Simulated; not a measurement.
## NbRu3: elastic constants with PBEsol

The system is NbRu3.

```
CELL_PARAMETERS angstrom
3.88511 0.00000 0.00000
0.00000 3.88511 0.00000
0.00000 0.00000 3.88511
ATOMIC_POSITIONS crystal
Ru 0.50000 0.00000 0.50000
Ru 0.50000 0.50000 0.00000
Ru 0.00000 0.50000 0.50000
Nb 0.00000 0.00000 0.00000
```

The cell comes from a database or a generator and needn't be the stable form of this composition.

```
Program             : unnamed code
Task                : elastic constants
Functional          : PBEsol
Potentials or basis : built-in PAW
Cutoff              : 420 eV (not typed: the program's choice for these potentials)
k mesh              : 6 × 6 × 6
Occupations         : fermi-dirac, width 0.05 eV
Spin                : no spin polarisation
Atoms under strain  : clamped
```

The pressure is -7.2 GPa and the band gap on the k mesh is none (metal or under the smearing width). The clamped-ion elastic constants C11, C12, C44 are 377, 204, 155 GPa and the voigt bulk modulus is 262 GPa.

Levels at points of the mesh, in eV from the Fermi level:
```
              k point  band 28  band 29  band 30  band 31  band 32  band 33
   (0.00, 0.00, 0.00)     0.44     1.75     2.26     2.26     2.26     3.60
  (0.00, 0.00, -0.50)    -0.79    -0.42    -0.42    -0.34     0.85     1.10
 (0.00, -0.50, -0.50)    -1.78    -0.98    -0.94    -0.94    -0.11    -0.03
(-0.50, -0.50, -0.50)    -1.46     0.96     1.56     1.56     1.56     1.79
```

Elastic tensor in Voigt notation (GPa, ions clamped, in the Cartesian axes of the cell as first typed):
```
377 204 204   0   0   0
204 377 204   0   0   0
204 204 377   0   0   0
  0   0   0 155   0   0
  0   0   0   0 155   0
  0   0   0   0   0 155
```

It took 21 s on 2 threads of Arm Neoverse N1 (shared host), peak memory 0.41 GiB.

Caveat: the cell is more than 3 GPa from zero pressure, which shifts response properties; elastic constants of metals need much finer meshes, so these are rough; the PAW data sets come from PBE, with cores solved anew for the run's functional, which leaves a small shift of forces and pressure.
